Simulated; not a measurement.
SrB6:

```xyz
7
Lattice="4.1900 0.0000 0.0000 0.0000 4.1900 0.0000 0.0000 0.0000 4.1900" Properties=species:S:1:pos:R:3 pbc="T T T"
Sr    0.0000    0.0000    0.0000
B     2.0950    3.3227    2.0950
B     2.0950    0.8673    2.0950
B     3.3227    2.0950    2.0950
B     0.8673    2.0950    2.0950
B     2.0950    2.0950    3.3227
B     2.0950    2.0950    0.8673
```

Base run:

* Program: an electronic-structure code
* Functional: PBEsol
* Potentials or basis: built-in PAW
* Cutoff: 420 eV
* Density cutoff: 1680 eV
* k mesh: 6 × 6 × 6
* Occupations: fermi-dirac, width 0.05 eV
* Spin: no spin polarisation

Its results: band gap on the k mesh 0.08 eV, direct; pressure -0.5 GPa; largest force 0.952 eV/Å.

Task: After a change of settings the same cell gave: band gap on the k mesh 0.08 eV, direct; pressure -4.7 GPa; largest force 0.752 eV/Å. Which change was it?
A. functional from PBEsol to r2SCAN; cutoff from 420 eV to 500 eV; density cutoff from 1680 eV to 2000 eV
B. spin from no spin polarisation to spin-orbit coupling, no magnetisation; potential files from those of the base run to others of the same set
C. functional from PBEsol to r2SCAN; cutoff from 420 eV to 500 eV; density cutoff from 1680 eV to 2000 eV; occupations from fermi-dirac, width 0.05 eV to fixed; potential files from those of the base run to others of the same set
D. functional from PBEsol to LDA

Result: D.

LDA binds more tightly than PBEsol, so the same cell stands under less pressure.

Caveats: the PAW data sets come from PBE, with cores solved anew for the run's functional, which leaves a small shift of forces and pressure.

Not every run made on this cell is shown here.

Timing: 8 timed runs behind this (inputs of 7 atoms) needed 1.3 to 43 s of wall time each (median 2.4 s), on 2 to 4 threads of various AMD EPYC, Arm Neoverse and Intel Xeon processors, plus one NVIDIA H100 GPU for one of the runs. For example: LDA band structure (2 runs), 1.3 to 1.8 s each on 2 to 4 threads; PBEsol band structure with spin-orbit coupling, 14 s on 4 threads. Each time covers all that its run computed. The hosts were shared with other jobs. The program was a development build.
